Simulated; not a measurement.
This script makes an equation of state with a fit of GaAs, space group Imm2 with the program, Python API.

`gaas_eos.py`
```python
# -*- coding: utf-8 -*-
import logging
import sys
import warnings

import dft as az
from ase.eos import EquationOfState
from ase.units import GPa
import numpy as np

logging.basicConfig(stream=sys.stdout, format="%(levelname)s %(message)s")
log = logging.getLogger("calc")
log.setLevel(logging.INFO)

FILLING = "fermi_dirac"
WIDTH_EV = 0.1
XC = "PBE"
CUTOFF = 470
KGRID = (8, 8, 8)

vectors0 = np.array([
    [-2.47805, 2.631704, 1.484833],
    [2.47805, -2.631704, 1.484833],
    [2.47805, 2.631704, -1.484833],
])
sites = [
    ("Ga", (0.602063, 0.102063, 0.5)),
    ("As", (0.952416, 0.952416, 0.0)),
]


def make_crystal(cell):
    crystal = az.Crystal(lattice=az.Lattice.of(cell))
    for symbol, position in sites:
        crystal = crystal.atom(symbol, position)
    return crystal

warnings.simplefilter("ignore", az.DeckWarning)

volumes, energies = [], []
for scale in np.linspace(0.95, 1.07, 5):
    cell = vectors0 * scale ** (1 / 3)
    setup = (
        make_crystal(cell).calculation()
        .occupations(FILLING, width=WIDTH_EV)
        .functional(XC)
        .basis(CUTOFF)
        .kpoints(*KGRID)
    )
    r = setup.run().report
    volumes.append(abs(np.linalg.det(cell)) / len(sites))
    energies.append(r["free_energy_ev"] / len(sites))
    log.info(f"V = {volumes[-1]:8.4f} A^3/atom  F = {energies[-1]:.5f} eV/atom")

eos = EquationOfState(volumes, energies, eos="vinet")
v0, e0, bulk = eos.fit()
log.info(f"V0 = {v0:.4f} A^3/atom, E0 = {e0:.5f} eV/atom, B = {bulk / GPa:.1f} GPa")
eos.plot("eos.png")
```

From its runs, with one value withheld:

| V (Å³/atom) | F less the lowest row shown (meV/atom) |
| --- | --- |
| 18.398 | 8.99 |
| 18.979 | 0.42 |
| 19.560 | 0.00 |
| 20.141 | 6.43 |
| 20.722 | ? |

What is the missing energy at 20.722 Å³ an atom?

A third-order Birch-Murnaghan fit, E = E0 + (9 V0 B0 / 16) [(t - 1)³ B' + (t - 1)² (6 - 4t)] with t = (V0/V)^(2/3), through the 4 rows shown gives V0 = 19.299 Å³, B0 = 67.6 GPa, B' = 4.72 and E0 = -0.73 meV. At V = 20.722 Å³, t = 0.95366, and the fit extrapolates to 18.62 meV. The run gave 18.61 meV, a miss of 0.01 meV.

Shape and fractional positions are held along the curve, so the bulk modulus is an upper value where they are free to relax. For a metal this k-point mesh is coarse: on a finer one energies can move by several to tens of meV an atom and pressures by half a GPa or more, differences at one mesh by less. The structure comes from a database of computed cells and needn't be a stable or known phase. Timing: 29 s on 1 thread of Arm Neoverse V2, on a shared host, peak memory 0.47 GiB.
